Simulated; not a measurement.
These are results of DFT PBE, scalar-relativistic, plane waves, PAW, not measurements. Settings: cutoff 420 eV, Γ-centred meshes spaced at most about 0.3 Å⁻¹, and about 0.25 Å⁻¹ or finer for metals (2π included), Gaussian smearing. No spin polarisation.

Temperature and zero-point effects are left out.

**Question.** Which of these relaxed structures of AlGaAs2 is the lowest in energy?
A.

```xyz
4
Lattice="4.0584 0.0000 0.0000 0.0000 4.0584 0.0000 0.0000 0.0000 5.7335" Properties=species:S:1:pos:R:3 pbc="T T T"
Al    2.0292    2.0292    2.8667
Ga    0.0000    0.0000    0.0000
As    2.0292    0.0000    1.4432
As    0.0000    2.0292    4.2903
```

B.

```xyz
8
Lattice="5.2053 0.0000 0.0000 0.0000 10.6682 0.0000 0.0000 0.0000 2.7731" Properties=species:S:1:pos:R:3 pbc="T T T"
Al    1.3013    0.0000    0.6870
Al    3.9040    0.0000    2.0861
Ga    1.3013    5.3341    0.6847
Ga    3.9040    5.3341    2.0884
As    3.9040    8.0388    2.5204
As    1.3013    8.0388    0.2527
As    1.3013    2.6293    0.2527
As    3.9040    2.6293    2.5204
```

**Answer.** A. The other, B, lies 0.47 eV/atom higher. Forms: A P-4m2; B Pmma. Counting As atoms around Al and Ga (those within 1.25 times the shortest such distance or 1.15 times the sum of covalent radii, 1.27 where that leaves under three): A has Al 4, Ga 4; B has Al 2, Ga 2. Origin: A, invented; B, invented, then shaken at random and relaxed again. Shaken at random and relaxed again, A came back.

Cells without such a test can be saddle points. Some types were kept out of the candidates beforehand, so the set may lack a known form.
